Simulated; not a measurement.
Crystal: TiSi.

```
Ti Si
1.0
     3.79895    0.00000    0.00000
     0.00000    1.80670    2.13948
     0.00000   -1.80670    2.13948
Ti Si
1 1
Direct
  0.00000 0.04484 0.04484
  0.50000 0.55666 0.55666
```

The cell comes from a database or a generator and needn't be the stable form of this composition.

Program: an electronic-structure code. Alike in all runs: potentials or basis built-in PAW; no spin polarisation; cell as given; k mesh 7 × 10 × 10; cutoff (eV) 420; smearing fermi-dirac 0.05 eV.

Q: Order these runs on this cell by their pressure, lowest first.
A. level PBE; points for each segment of the path 14
B. level revPBE; points for each segment of the path 14
C. level PBEsol+U; U Ti d U = 5 eV; hubbard projectors ortho-atomic (the default); double counting fll (the default)
D. level PBEsol; points for each segment of the path 14
E. level PBEsol+U; U Ti d U = 2 eV; hubbard projectors ortho-atomic (the default); double counting fll (the default)

A: D (-4.5 GPa), E (-1.8 GPa), A (-0.1 GPa), B (2.0 GPa), C (4.9 GPa).

Caveats: the PAW data sets come from PBE, with cores solved anew for the run's functional, which leaves a small shift of forces and pressure (some runs); U without spin polarisation on a metal has little footing (some runs); the U is typed as a test and isn't derived for this compound (some runs).

Wall time of the runs with 2 atoms in the input: PBEsol+U single point (2 runs), 4.8 to 5.4 s each; PBEsol band structure, 5.4 s; PBE band structure, 5.5 s; revPBE band structure, 6.3 s. They ran on 2 threads of Arm Neoverse V1. The times give a sense of scale, and aren't a controlled comparison. The hosts were shared, so the times are rough. The program was a development build.
